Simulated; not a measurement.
Crystal: ZrO2.

```
Zr O
1.0
     5.26000    0.00000    0.00000
     0.00000    5.06800    0.00000
     0.00000    0.00000    5.07700
Zr O
4 8
Direct
  0.53000 0.73300 0.25000
  0.47000 0.26700 0.75000
  0.03000 0.26700 0.25000
  0.97000 0.73300 0.75000
  0.72900 0.46300 0.50000
  0.27100 0.53700 0.00000
  0.22900 0.53700 0.50000
  0.77100 0.46300 0.00000
  0.86100 0.93200 0.39400
  0.13900 0.06800 0.89400
  0.36100 0.06800 0.39400
  0.63900 0.93200 0.89400
```

Measurements of this composition are mostly on another form, of space group No. 14.

```yaml
Program: an electronic-structure code
Task: relaxation of cell and atoms
Functional: PBE
Dispersion: D4
Potentials_or_basis: built-in PAW
Cutoff: "420 eV (not typed: the program's choice for these potentials)"
k_mesh: 5 × 5 × 5
Occupations: fermi-dirac, width 0.05 eV
Spin: no spin polarisation
```

At the start: volume 11.28 Å³/atom.

Problem. How do energy, volume and symmetry change on relaxing?

Solution. It ends after 9 steps and the volume is 11.40 Å³/atom (+1.0 %); space group Pca2_1 (No. 29, to 0.05 Å).

Step by step:
| step | energy change (eV) | largest force (eV/Å) | volume (Å³) |
| --- | --- | --- | --- |
| 1 | 0.0000 | 0.2457 | 135.34 |
| 2 | -0.0151 | 0.0975 | 137.05 |
| 3 | -0.0190 | 0.0748 | 136.90 |
| 4 | -0.0205 | 0.0969 | 136.64 |
| 5 | -0.0219 | 0.0121 | 136.65 |
| 6 | -0.0217 | 0.0061 | 136.70 |
| 7 | -0.0279 | 0.0062 | 136.70 |
| 8 | -0.0277 | 0.0005 | 136.75 |
| 9 | -0.0279 | 0.0005 | 136.75 |

Final structure:
```
Zr O
1.0
     5.28891    0.00000    0.00000
     0.00000    5.07196    0.00000
     0.00000    0.00000    5.09779
Zr O
4 8
Direct
  0.53078 0.73352 0.25180
  0.46922 0.26648 0.75180
  0.03078 0.26648 0.25180
  0.96922 0.73352 0.75180
  0.72943 0.46299 0.49975
  0.27057 0.53701 0.99975
  0.22943 0.53701 0.49975
  0.77057 0.46299 0.99975
  0.86639 0.93187 0.39244
  0.13361 0.06813 0.89244
  0.36639 0.06813 0.39244
  0.63361 0.93187 0.89244
```

Caveat: the plane-wave basis is chosen anew once the cell has moved, so the energies of steps on either side of that aren't comparable; the pressure holds a Pulay correction of +0.7 GPa for the finite cutoff.

Cost: the PBE+D4 cell relaxation behind this (12 atoms in its input) needed 59 s of wall time on 4 threads of Arm Neoverse V2, with a peak memory of 0.55 GiB. The command was `dft run input.yaml --threads 4 --pin off --max-ram 11264MiB --backend cpu --events-out ev --progress --plain --runs-dir out`. The host was shared with other jobs. The program was a development build.
